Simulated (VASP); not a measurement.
The system is Te2Pd (Merenskyite).

```xyz
3
Lattice="4.0365 0.0000 0.0000 -2.0183 3.4957 0.0000 0.0000 0.0000 5.1262" Properties=species:S:1:pos:R:3 pbc="T T T"
Te    0.0000    2.3305    1.2815
Te    2.0183    1.1652    3.8446
Pd    0.0000    0.0000    0.0000
```

* Program: VASP 6.6.1
* Task: relaxation of cell and atoms
* Functional: PBE
* Dispersion: D3(BJ)
* Potentials or basis: VASP PAW PBE potentials, release 64 (Te, Pd)
* Cutoff: 600 eV
* k mesh: 12 × 12 × 7
* Occupations: methfessel-paxton, width 0.1 eV
* Spin: no spin polarisation

At the start: pressure 3.1 GPa; volume 24.11 Å³/atom.

Q: How do energy, volume and symmetry change on relaxing?

A: Over 10 steps the energy falls by 34.8 meV/atom and the volume is 23.78 Å³/atom (-1.4 %); space group P-3m1 (No. 164, to 0.05 Å).

The path:
| step | energy change (eV) | largest force (eV/Å) | pressure (GPa) | volume (Å³) |
| --- | --- | --- | --- | --- |
| 1 | 0.0000 | 0.9782 | 3.09 | 72.33 |
| 2 | -0.0158 | 0.0389 | -4.34 | 77.31 |
| 3 | -0.0490 | 0.4273 | -1.34 | 74.96 |
| 4 | -0.0774 | 0.3082 | -0.96 | 73.84 |
| 5 | -0.1036 | 0.0421 | 0.13 | 71.55 |
| 6 | -0.1038 | 0.0214 | 0.22 | 71.38 |
| 7 | -0.1039 | 0.0486 | -0.35 | 71.69 |
| 8 | -0.1041 | 0.0191 | -0.11 | 71.56 |
| 9 | -0.1044 | 0.0138 | -0.04 | 71.44 |
| 10 | -0.1045 | 0.0097 | 0.05 | 71.34 |

Final structure:
```yaml
crystal:
  lattice:
    - [4.04605, 0.00000, 0.00000]
    - [-2.02302, 3.50398, 0.00000]
    - [0.00000, 0.00000, 5.03235]
  atoms:
    - { symbol: Te, position: [0.33333, 0.66667, 0.27272] }
    - { symbol: Te, position: [0.66667, 0.33333, 0.72728] }
    - { symbol: Pd, position: [0.00000, 0.00000, 0.00000] }
```

Caveat: pairwise dispersion overbinds metals, which lowers pressure and volume.

Run time: the PBE+D3(BJ) cell relaxation behind this (3 atoms in its input) took 6.7 min of wall time on one MPI rank of Intel Xeon 6975P-C (Granite Rapids). Command: `mpirun -np 1 vasp_std > vasp.out`. The host was shared with other jobs, which can slow a run.
